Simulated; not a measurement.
# BaAlSiH (P3m1): notebook

Aim: see how the results for BaAlSiH move with the level of theory and the settings. Levels: LDA, PBE. Tasks: relaxation of cell and atoms.

Program: an electronic-structure code. These are calculated values, not measurements. Logs are shortened: lines on timing, memory, paths and dates and some standing lists are left out, and cuts for length are marked.

## 1. The structure

Symmetry: P3m1, No. 156, trigonal system. The conventional cell has a = 4.334 Å, b = 4.334 Å, c = 5.263 Å, α = 90.00°, β = 90.00°, γ = 120.00°. Around Ba (site symmetry 3m) lie 3 H at 2.60 Å. Around Si (site symmetry 3m) lie 3 Al at 2.54 Å. Al (site symmetry 3m) has 1 H at 1.74 Å as nearest neighbours. H (site symmetry 3m) has 1 Al at 1.74 Å as nearest neighbours.

The cell comes from a database or a generator and needn't be the stable form of this composition.

## 2. Relaxation of cell and atoms, LDA

Contents of input.yaml:

```yaml
crystal:
  lattice:
    - [4.3342275204, 0.0, 0.0]
    - [-2.1671137602, 3.7535511384, 0.0]
    - [0.0, 0.0, 5.262552]
  atoms:
    - { symbol: Ba, position: [0.0, 0.0, 0.000436] }
    - { symbol: Si, position: [0.3333333333, 0.6666666667, 0.542307] }
    - { symbol: Al, position: [0.6666666667, 0.3333333333, 0.465248] }
    - { symbol: H, position: [0.6666666667, 0.3333333333, 0.13491] }
hamiltonian:
  xc: lda
  pseudopotentials: { kind: paw }
kpoints:
  mp_grid: { grid: [7, 7, 5] }
scf:
  occupations: { method: fermi_dirac, width: 0.05 }
output:
  forces: true
  stress: true
  eigenvalues: true
  write_density: true
  write_potential: true
  elf: true
  volumetric_format: npy
relax:
  f_tol: 0.01
  max_steps: 40
  cell: { stress_tol: 0.05 }
```

Potentials or basis: built-in PAW.

Started as:

```sh
dft run input.yaml --threads 2 --pin off --max-ram 5632MiB --backend cpu --events-out ev --progress --plain --runs-dir out
```

The log of the run:

```text
Warning: RAYON_NUM_THREADS=2 ignored (pool sized by the plan → 2); use --threads N
Engine: dft, x86_64-unknown-linux-gnu
Pseudopotentials: kind: paw
Pseudopotential: Ba, paw, valence charge 10, recommended cutoff 420 eV (normal), Ba.paw
Pseudopotential: Si, paw, valence charge 4, recommended cutoff 420 eV (normal), Si.paw
Pseudopotential: Al, paw, valence charge 3, recommended cutoff 420 eV (normal), Al.paw
Pseudopotential: H, paw, valence charge 1, recommended cutoff 420 eV (normal), H.paw
Functional definition: SPW92
  exchange = slater_x
  correlation = pw_c
Crystal: 4 atoms, lattice volume = 85.615 Å³
Basis set: ecut = 420 eV, 1691 PW (Γ)
Bands: 13, of which v1, the nominal top of the filled ones, is band 9 counted from 1 (8 counted from 0)
Symmetry: 6 space group operations
Space group: P3m1 (ITA 156), of the structure as read, at distance tolerance 4.4e-5 Å
k-points: 32 of 245 (time reversal used)
Non-local potential: Ba, projectors of the file, l = 0: 3, l = 1: 2, l = 2: 2, l = 3: 2
Non-local potential: Si, projectors of the file, l = 0: 2, l = 1: 2, l = 2: 2
Non-local potential: Al, projectors of the file, l = 0: 2, l = 1: 2, l = 2: 1
Non-local potential: H, projectors of the file, l = 0: 2, l = 1: 1
PAW form: soft (Blöchl's): semilocal exchange-correlation on the pseudo side does not see the compensation charge
PAW frozen core: Ba, regenerated for the run's functional, and the local potential with it (the file was generated under x = pbe(κ = 0.804, μ = 0.2195149727645171), c = pbe(β = 0.06672455060314922))
PAW frozen core: Si, regenerated for the run's functional, and the local potential with it (the file was generated under x = pbe(κ = 0.804, μ = 0.2195149727645171), c = pbe(β = 0.06672455060314922))
PAW frozen core: Al, regenerated for the run's functional, and the local potential with it (the file was generated under x = pbe(κ = 0.804, μ = 0.2195149727645171), c = pbe(β = 0.06672455060314922))
PAW one-centre angular grid: Ba, 194 points (default); XC on 64 Gauss nodes
PAW one-centre angular grid: Si, 110 points (default); XC on 64 Gauss nodes
PAW one-centre angular grid: Al, 110 points (default); XC on 64 Gauss nodes
PAW one-centre angular grid: H, 110 points (default); XC on 64 Gauss nodes
Initial density: superposition of atomic densities (neutral atoms: chi_scale 0, normalization atom), corrected by the library's trained network
Initial wavefunctions: pseudopotential atomic-orbital guess
Functional: x = slater, c = lda
SCF iter   1: F=—  HF=-6918.698114 eV  |F-HF|=—  |Δ(HF+E_count)|=         —  Δρ=6.03e-3  dr2=2.87e-2  ethr=1.77e-3  ⟨swp⟩=7.3  Hψ=3165  notcnv=0
preconditioner: auto → Resta (q_TF=auto, 2.104 Å⁻¹)  ε∞=3.7  [insulator: Δε(μ)=0.712 eV  Ē_g=9.754 eV  σ=0.050 eV  W_gap=1.00  n_scr=20 (ndim 8)  ℏωp=16.1 eV  f_vac=0.000  D(μ)=0.00/eV (n_scr^D=0)  ε∞_Penn≈3.7]
SCF iter   2: F=—  HF=-6918.690284 eV  |F-HF|=—  |Δ(HF+E_count)|=   7.83e-3  Δρ=2.91e-3  dr2=6.71e-3  ethr=1.59e-4  ⟨swp⟩=2.1  Hψ=801  notcnv=0
SCF iter   3: F=—  HF=-6918.688507 eV  |F-HF|=—  |Δ(HF+E_count)|=   1.78e-3  Δρ=3.81e-4  dr2=1.16e-4  ethr=3.73e-5  ⟨swp⟩=2.0  Hψ=616  notcnv=0
SCF iter   4: F=—  HF=-6918.688498 eV  |F-HF|=—  |Δ(HF+E_count)|=   9.31e-6  Δρ=8.54e-5  dr2=1.47e-5  ethr=6.44e-7  ⟨swp⟩=2.0  Hψ=576  notcnv=0
SCF iter   5: F=—  HF=-6918.688495 eV  |F-HF|=—  |Δ(HF+E_count)|=   3.55e-6  Δρ=1.93e-5  dr2=4.35e-7  ethr=8.18e-8  ⟨swp⟩=2.2  Hψ=551  notcnv=0
SCF iter   6: F=-6918.688495 eV  HF=-6918.688495 eV  |F-HF|=2.52e-9  |Δ(HF+E_count)|=   4.00e-8  Δρ=4.74e-6  dr2=2.49e-8  ethr=5.56e-10  ⟨swp⟩=9.8  Hψ=3293  notcnv=0
SCF 1 converged in 6 iterations: F = -6918.688495 eV  dr2 = 2.49e-8
relax step   1: F+E_penalty+E_count = -6918.68849463 eV  Δ(F+E_penalty+E_count) = +0.000e0 eV  max|allowed force component| = 8.880e-2 eV/Å  Δτ_max = 0.0000 Å  P = -3.532 GPa  Ω = 85.615 Å³  (6 SCF iters, dr2 threshold 1.00e-7 eV, accepted)
Crystal: 4 atoms, lattice volume = 77.853 Å³
Basis set: ecut = 420 eV, 1511 PW (Γ)
Initial density: handed on by an earlier stage of this run
Initial wavefunctions: those handed on with the density
iter 1 solved again at ethr=2.01e-4 eV; its pass at ethr=3.10e-3 eV (dr2=3.62e-2 eV) is discarded
SCF iter   1: F=—  HF=-6918.759452 eV  |F-HF|=—  |Δ(HF+E_count)|=         —  Δρ=4.78e-3  dr2=3.65e-2  ethr=2.01e-4  ⟨swp⟩=1.1  Hψ=3432  notcnv=0
[... 46 lines left out ...]
preconditioner: auto → Resta (q_TF=auto, 2.132 Å⁻¹)  ε∞=3.9  [insulator: Δε(μ)=0.701 eV  Ē_g=9.878 eV  σ=0.050 eV  W_gap=1.00  n_scr=20 (ndim 8)  ℏωp=16.7 eV  f_vac=0.000  D(μ)=0.00/eV (n_scr^D=0)  ε∞_Penn≈3.9]
SCF iter   2: F=—  HF=-6918.769701 eV  |F-HF|=—  |Δ(HF+E_count)|=   1.80e-5  Δρ=1.13e-4  dr2=1.11e-5  ethr=3.20e-7  ⟨swp⟩=2.3  Hψ=495  notcnv=0
SCF iter   3: F=-6918.769697 eV  HF=-6918.769697 eV  |F-HF|=2.24e-8  |Δ(HF+E_count)|=   3.74e-6  Δρ=1.30e-5  dr2=1.26e-7  ethr=8.03e-10  ⟨swp⟩=10.3  Hψ=3862  notcnv=0
SCF 6 converged in 3 iterations: F = -6918.769697 eV  dr2 = 1.26e-7
relax step   6: F+E_penalty+E_count = -6918.76969693 eV  Δ(F+E_penalty+E_count) = -3.150e-4 eV  max|allowed force component| = 1.247e-2 eV/Å  Δτ_max = 0.0036 Å  P = -0.022 GPa  Ω = 79.120 Å³  energy of the carried Pulay correction = +1.713e-3 eV  (3 SCF iters, dr2 threshold 1.45e-7 eV, accepted)
Crystal: 4 atoms, lattice volume = 79.104 Å³
iter 1 solved again at ethr=4.95e-8 eV; its pass at ethr=3.10e-3 eV (dr2=8.91e-6 eV) is discarded
SCF iter   1: F=—  HF=-6918.769719 eV  |F-HF|=—  |Δ(HF+E_count)|=         —  Δρ=1.10e-4  dr2=9.23e-6  ethr=4.95e-8  ⟨swp⟩=2.2  Hψ=3012  notcnv=0
preconditioner: auto → Resta (q_TF=auto, 2.132 Å⁻¹)  ε∞=3.9  [insulator: Δε(μ)=0.697 eV  Ē_g=9.879 eV  σ=0.050 eV  W_gap=1.00  n_scr=20 (ndim 8)  ℏωp=16.7 eV  f_vac=0.000  D(μ)=0.00/eV (n_scr^D=0)  ε∞_Penn≈3.9]
SCF iter   2: F=—  HF=-6918.769717 eV  |F-HF|=—  |Δ(HF+E_count)|=   2.32e-6  Δρ=5.75e-5  dr2=2.42e-6  ethr=4.95e-8  ⟨swp⟩=1.1  Hψ=418  notcnv=0
SCF iter   3: F=—  HF=-6918.769716 eV  |F-HF|=—  |Δ(HF+E_count)|=   7.64e-7  Δρ=3.51e-6  dr2=1.38e-8  ethr=1.34e-8  ⟨swp⟩=2.3  Hψ=542  notcnv=0
SCF iter   4: F=-6918.769716 eV  HF=-6918.769716 eV  |F-HF|=1.99e-10  |Δ(HF+E_count)|=  9.46e-11  Δρ=9.77e-7  dr2=9.29e-10  ethr=5.40e-11  ⟨swp⟩=8.6  Hψ=2794  notcnv=0
SCF 7 converged in 4 iterations: F = -6918.769716 eV  dr2 = 9.29e-10
relax step   7: F+E_penalty+E_count = -6918.76971609 eV  Δ(F+E_penalty+E_count) = -1.916e-5 eV  max|allowed force component| = 3.014e-3 eV/Å  Δτ_max = 0.0022 Å  P = -0.001 GPa  Ω = 79.104 Å³  energy of the carried Pulay correction = +1.717e-3 eV  (4 SCF iters, dr2 threshold 9.72e-9 eV, accepted)
Initial wavefunctions: pseudopotential atomic-orbital guess (no wavefunctions were taken with the density)
iter 1 solved again at ethr=3.08e-7 eV; its pass at ethr=3.10e-3 eV (dr2=5.54e-5 eV) is discarded
SCF iter   1: F=—  HF=-6918.768511 eV  |F-HF|=—  |Δ(HF+E_count)|=         —  Δρ=8.68e-5  dr2=5.74e-7  ethr=3.08e-7  ⟨swp⟩=3.1  Hψ=4249  notcnv=0
preconditioner: auto → Resta (q_TF=auto, 2.132 Å⁻¹)  ε∞=3.9  [insulator: Δε(μ)=0.697 eV  Ē_g=9.880 eV  σ=0.050 eV  W_gap=1.00  n_scr=20 (ndim 8)  ℏωp=16.7 eV  f_vac=0.000  D(μ)=0.00/eV (n_scr^D=0)  ε∞_Penn≈3.9]
SCF iter   2: F=—  HF=-6918.768513 eV  |F-HF|=—  |Δ(HF+E_count)|=   1.89e-6  Δρ=4.46e-5  dr2=1.45e-7  ethr=3.19e-9  ⟨swp⟩=1.5  Hψ=456  notcnv=0
SCF iter   3: F=—  HF=-6918.768513 eV  |F-HF|=—  |Δ(HF+E_count)|=   4.10e-7  Δρ=1.03e-6  dr2=1.63e-10  ethr=8.04e-10  ⟨swp⟩=2.0  Hψ=459  notcnv=0
SCF iter   4: F=-6918.768513 eV  HF=-6918.768513 eV  |F-HF|=3.64e-12  |Δ(HF+E_count)|=  2.55e-11  Δρ=8.74e-8  dr2=5.01e-12  ethr=1.00e-12  ⟨swp⟩=7.7  Hψ=2621  notcnv=0
SCF 8 converged in 4 iterations: F = -6918.768513 eV  dr2 = 5.01e-12
relax step   8: F+E_penalty+E_count = -6918.76851308 eV  Δ(F+E_penalty+E_count) = +1.203e-3 eV  max|allowed force component| = 2.848e-3 eV/Å  Δτ_max = 0.0000 Å  P = -0.023 GPa  Ω = 79.104 Å³  stress off target by 2.66e-2 GPa  SCF on the basis re-selected at this cell (its energy is not comparable with the rows above)  (4 SCF iters)
basis re-selected at this cell: Δ(F+E_penalty+E_count) = +1.203e-3 eV, ΔP = -0.022 GPa vs the last step (what re-selecting the basis moved, of the pressure what is left beyond the Pulay correction that the steps carried, after the strain that the cell walked since its last selection, with what the two solves' SCF thresholds leave and, on support functions, any second-order correction that the steps lacked; it is no measure of the basis error at this ecutwfc). This SCF's stress stands 2.66e-2 GPa from its target on what of the cell is left free (relax.cell.stress_tol is 5.00e-2 GPa) and its largest allowed force component is 2.85e-3 eV/Å (relax.f_tol is 1.00e-2 eV/Å): within both
SCF converged after 4 iterations
Free energy (F): -6918.768513 eV
Harris-Foulkes:  -6918.768513 eV  (|F-HF|=3.64e-12)
Internal energy: -6918.768490 eV  (E = F + TS)
E sigma→0 (E₀):  -6918.768501 eV
Entropy (-TS):   -0.000023 eV (-0.006 meV/atom)
Fermi energy:    7.640546 eV
--- Per-component energies (eV) ---
  E_band       = -30.394223
  E_kinetic    = 246.927730
  E_local      = -301.282032  (includes V_loc(G=0)·N_el)
  E_nonlocal   = 99.767094
  E_hartree    = 97.809939
  E_xc         = -270.899493
  E_vxc        = -225.168338  (∫ρ·V_xc dr)
  E_paw        = -5987.770918  (= ΣΔE_a)
  E_vpaw       = -46.257384  (= ΣTr[D̂ρ^β])
  E_aug_tail   = -0.001166  (compensation charges beyond the density's cutoff)
  E_ewald      = -803.742207
  E_core_change = 0.422563  (= ΣΔE_core)
  E_smearing   = -0.000023  (= −TS)
  E_closure    = 0.000000  (closes the sum)
  Σ components = -6918.768513   (vs F -6918.768513, Δ=0.00e0)
--- Forces (eV/Å), atoms counted from 1 ---
  atom   1  Ba    -0.00000000     0.00000000     0.00216475
  atom   2  Si     0.00000000     0.00000000     0.00057290
  atom   3  Al    -0.00000000     0.00000000    -0.00284954
  atom   4  H      0.00000000     0.00000000     0.00010415
  max |Σ_I F_I| component: 7.74e-6 eV/Å
--- Stress (GPa, compression-positive) ---
       -0.021349      -0.000000      -0.000000
        0.000000      -0.021349       0.000000
       -0.000000       0.000000      -0.026592
  P = ⅓ Tr σ = -0.0231 GPa (-0.231 kbar)
--- Band table (eV; the first three rows and the last of 32) ---
  k-point 0: bands = ["-19.6673", "-5.0786", "-4.6300", "-4.6300", "-1.5562", "3.3780", "6.6903", "6.7382", "6.7382", "8.6532", "10.4357", "10.4357", "11.6995"]
  k-point 1: bands = ["-19.6653", "-5.2241", "-4.6253", "-4.6253", "-1.2031", "3.0062", "6.8525", "6.8525", "6.8986", "8.8768", "9.7208", "9.7208", "10.9104"]
  k-point 2: bands = ["-19.6621", "-5.4276", "-4.6176", "-4.6176", "-0.5553", "2.3215", "7.0783", "7.0783", "7.3185", "9.1290", "9.1290", "9.2771", "10.0237"]
  k-point 31: bands = ["-19.5958", "-5.2980", "-5.0431", "-5.0202", "0.3836", "1.7408", "4.3813", "5.1248", "6.8589", "10.7121", "10.9551", "11.3816", "11.9081"]
--- Relaxed structure (7 steps of the walk, 6 accepted, 1 SCFs on fresh bases) ---
  F+E_penalty+E_count = -6918.76851308 eV   max|allowed force component| = 2.848e-3 eV/Å   (the final SCF, on the basis selected at the relaxed cell)
  cell:  # Å, volume = 79.1044 Å³
    - [4.2683285378074975, 0.0, -3.007507680183343e-17]
    - [-2.1341642689037488, 3.6964809454393803, 1.5037538400916717e-17]
    - [-3.651669295848322e-17, 3.6793693613380023e-33, 5.013652395499616]
  atoms:
    - { symbol: Ba, position: [-3.17316893458669e-17, -1.8503717076008878e-17, 0.005256534197565398] }
    - { symbol: Si, position: [0.33333333333333326, 0.6666666666666666, 0.5441292976988258] }
    - { symbol: Al, position: [0.6666666666666666, 0.33333333333333326, 0.47004594731978316] }
    - { symbol: H, position: [0.6666666666666666, 0.33333333333333326, 0.12346922078382525] }
```

Wall time 23 s (2 threads of Intel Xeon Platinum 8259CL at 2.50GHz (Skylake/Cascade Lake), shared host); peak memory 0.46 GiB.

Results:

```
Free energy                            : -6918.7685 eV
Relaxed volume                         : 19.78 Å³/atom
Relaxed cell                           : a = 4.268 Å, b = 4.268 Å, c = 5.014 Å, α = 90.00°, β = 90.00°, γ = 120.00°
Space group after relaxing (to 0.05 Å) : P3m1 (No. 156)
Energy gained by relaxing              : 20.0 meV/atom
Ionic steps                            : 7
Pressure after relaxing                : 0.0 GPa
Band gap on the k mesh                 : 0.70 eV, indirect (least direct gap 1.18 eV)
```

Forces on the atoms (eV/Å):
```
Ba   0.000  0.000  0.002
Si   0.000  0.000  0.001
Al   0.000  0.000 -0.003
H    0.000  0.000  0.000
```

Step by step:
| step | energy change (eV) | largest force (eV/Å) | volume (Å³) |
| --- | --- | --- | --- |
| 1 | 0.0000 | 0.0888 | 85.62 |
| 2 | -0.0589 | 0.3100 | 77.85 |
| 3 | -0.0797 | 0.0663 | 79.67 |
| 4 | -0.0809 | 0.0481 | 79.30 |
| 5 | -0.0812 | 0.0125 | 79.12 |
| 6 | -0.0812 | 0.0030 | 79.10 |
| 7 | -0.0800 | 0.0029 | 79.10 |

Final structure:
```xyz
4
Lattice="4.2683 0.0000 0.0000 -2.1342 3.6965 0.0000 0.0000 0.0000 5.0137" Properties=species:S:1:pos:R:3 pbc="T T T"
Ba    0.0000    0.0000    0.0264
Si    0.0000    2.4643    2.7281
Al    2.1342    1.2322    2.3566
H     2.1342    1.2322    0.6190
```

Caveat: odd divisions of the mesh miss points on the zone boundary, where band edges often lie, so the gap on the mesh can be too wide; the plane-wave basis is chosen anew once the cell has moved, so the energies of steps on either side of that aren't comparable; spin-orbit coupling is left out, which moves the levels of the heavy elements; the PAW data sets come from PBE, with cores solved anew for the run's functional, which leaves a small shift of forces and pressure. Expect the measured gap to be larger: semilocal functionals such as LDA lack the derivative discontinuity.

## 3. Relaxation of cell and atoms, PBE

input.yaml, as its differences from that of step 2:

```diff
@@ -11,3 +11,3 @@
 hamiltonian:
-  xc: lda
+  xc: pbe
   pseudopotentials: { kind: paw }
```

Potentials or basis: built-in PAW.

Started as:

```sh
dft run input.yaml --threads 2 --pin off --max-ram 5632MiB --backend cpu --events-out ev --progress --plain --runs-dir out
```

The log of the run:

```text
Warning: RAYON_NUM_THREADS=2 ignored (pool sized by the plan → 2); use --threads N
[... 6 set-up lines as earlier in the session ...]
Functional definition: PBE
  parameter kappa = 0.804
  parameter beta = 0.06672455060314922
  exchange = pbe_x(kappa = kappa, mu = beta*pi^2/3)
  correlation = pbe_c(beta = beta)
Crystal: 4 atoms, lattice volume = 85.615 Å³
[... 114 lines left out ...]
--- Stress (GPa, compression-positive) ---
        0.018312       0.000000       0.000000
        0.000000       0.018312       0.000000
        0.000000       0.000000       0.013400
  P = ⅓ Tr σ = 0.0167 GPa (0.167 kbar)
--- Band table (eV; the first three rows and the last of 32) ---
  k-point 0: bands = ["-20.2757", "-5.6700", "-5.2999", "-5.2999", "-1.7786", "2.8634", "6.1852", "6.4514", "6.4514", "8.2593", "10.0161", "10.0161", "11.1203"]
  k-point 1: bands = ["-20.2746", "-5.7615", "-5.2971", "-5.2971", "-1.5103", "2.5249", "6.4000", "6.5472", "6.5472", "8.4308", "9.3850", "9.3850", "10.4520"]
  k-point 2: bands = ["-20.2729", "-5.8960", "-5.2925", "-5.2925", "-1.0137", "1.9326", "6.7318", "6.7318", "6.8001", "8.7148", "8.8518", "8.8518", "9.6941"]
  k-point 31: bands = ["-20.2202", "-5.8430", "-5.6268", "-5.6066", "0.0813", "1.3648", "3.9460", "4.7145", "6.4210", "10.1338", "10.3936", "10.8502", "11.3054"]
--- Relaxed structure (5 steps of the walk, 4 accepted, 1 SCFs on fresh bases) ---
  F+E_penalty+E_count = -7140.54106862 eV   max|allowed force component| = 5.502e-3 eV/Å   (the final SCF, on the basis selected at the relaxed cell)
  cell:  # Å, volume = 84.6416 Å³
    - [4.3295553823521455, -1.515160699934718e-33, -4.9631745283324325e-18]
    - [-2.1647776911760728, 3.749504948208606, 2.4815872641662162e-18]
    - [-6.026209726567731e-18, -9.198423403345006e-34, 5.213945565942897]
  atoms:
    - { symbol: Ba, position: [-3.21789934318395e-17, -1.8503717076008887e-17, 0.0019382930786137722] }
    - { symbol: Si, position: [0.33333333333333337, 0.6666666666666669, 0.5445192095617885] }
    - { symbol: Al, position: [0.6666666666666667, 0.33333333333333337, 0.46542868268794624] }
    - { symbol: H, position: [0.6666666666666667, 0.33333333333333337, 0.13101481467165169] }
```

rho_z.tsv:

```text
# z_ang	rho[e/angstrom^3]
# format = dft-planar-average/11
# lattice	4.329555382	-0.000000000	-0.000000000
# lattice	-2.164777691	3.749504948	0.000000000
# lattice	-0.000000000	-0.000000000	5.213945566
# sites	4
# site	56	-0.000000000	-0.000000000	0.010106155
# site	14	-0.000000000	2.499669965	2.839093518
# site	13	2.164777691	1.249834983	2.426719816
# site	1	2.164777691	1.249834983	0.683104112
0.000000	3.331476e-1
0.144832	3.416823e-1
0.289664	3.502746e-1
0.434495	3.520524e-1
0.579327	3.371527e-1
0.724159	2.977242e-1
[... 28 lines left out ...]
4.924282	3.182080e-1
5.069114	3.263218e-1
```

v_z.tsv:

```text
# z_ang	v_es[eV]	v_tot[eV]
# format = dft-planar-average/11
# xc	pbe
# density_cutoff_ev	1680
# datasets	Ba=:simpson_from_first_knot:soft	Si=:simpson_from_first_knot:soft	Al=:simpson_from_first_knot:soft	H=:simpson_from_first_knot:soft
# lattice	4.329555382	-0.000000000	-0.000000000
# lattice	-2.164777691	3.749504948	0.000000000
# lattice	-0.000000000	-0.000000000	5.213945566
# sites	4
# site	56	-0.000000000	-0.000000000	0.010106155
# site	14	-0.000000000	2.499669965	2.839093518
# site	13	2.164777691	1.249834983	2.426719816
# site	1	2.164777691	1.249834983	0.683104112
0.000000	-1.069179e0	-1.133911e1
0.144832	-9.835617e-1	-1.134803e1
0.289664	-6.119523e-1	-1.095038e1
0.434495	-1.235293e-1	-1.030047e1
0.579327	6.798521e-1	-9.198396e0
0.724159	2.060310e0	-7.420766e0
[... 28 lines left out ...]
4.924282	-9.545481e-2	-9.849674e0
5.069114	-7.660465e-1	-1.082884e1
```

Run time: 17 s. Hardware: 2 threads of Intel Xeon Platinum 8259CL at 2.50GHz (Skylake/Cascade Lake), shared host; peak memory 0.45 GiB.

What came out:

```yaml
Free_energy: -7140.5411 eV
Relaxed_volume: 21.16 Å³/atom
Relaxed_cell: a = 4.330 Å, b = 4.330 Å, c = 5.214 Å, α = 90.00°, β = 90.00°, γ = 120.00°
Space_group_after_relaxing_to_0.05_Å: P3m1 (No. 156)
Energy_gained_by_relaxing: 0.6 meV/atom
Ionic_steps: 5
Pressure_after_relaxing: 0.0 GPa
Largest_force_after_relaxing: 0.006 eV/Å
Band_gap_on_the_k_mesh: 0.84 eV, indirect (least direct gap 1.19 eV)
```

Forces on the atoms (eV/Å):
```
Ba   0.000  0.000  0.006
Si   0.000  0.000 -0.003
Al   0.000  0.000 -0.005
H    0.000  0.000  0.002
```

The path:
```csv
step,energy change (eV),largest force (eV/Å),volume (Å³)
1,0.0000,0.0607,85.62
2,-0.0003,0.1213,84.80
3,-0.0025,0.0102,84.68
4,-0.0026,0.0055,84.64
5,-0.0023,0.0055,84.64
```

Final structure:
```
Ba Si Al H
1.0
     4.32956    0.00000    0.00000
    -2.16478    3.74950    0.00000
     0.00000    0.00000    5.21395
Ba Si Al H
1 1 1 1
Direct
  0.00000 0.00000 0.00194
  0.33333 0.66667 0.54452
  0.66667 0.33333 0.46543
  0.66667 0.33333 0.13101
```

Caveat: odd divisions of the mesh miss points on the zone boundary, where band edges often lie, so the gap on the mesh can be too wide; the plane-wave basis is chosen anew once the cell has moved, so the energies of steps on either side of that aren't comparable; spin-orbit coupling is left out, which moves the levels of the heavy elements. A k mesh can miss the band edges.
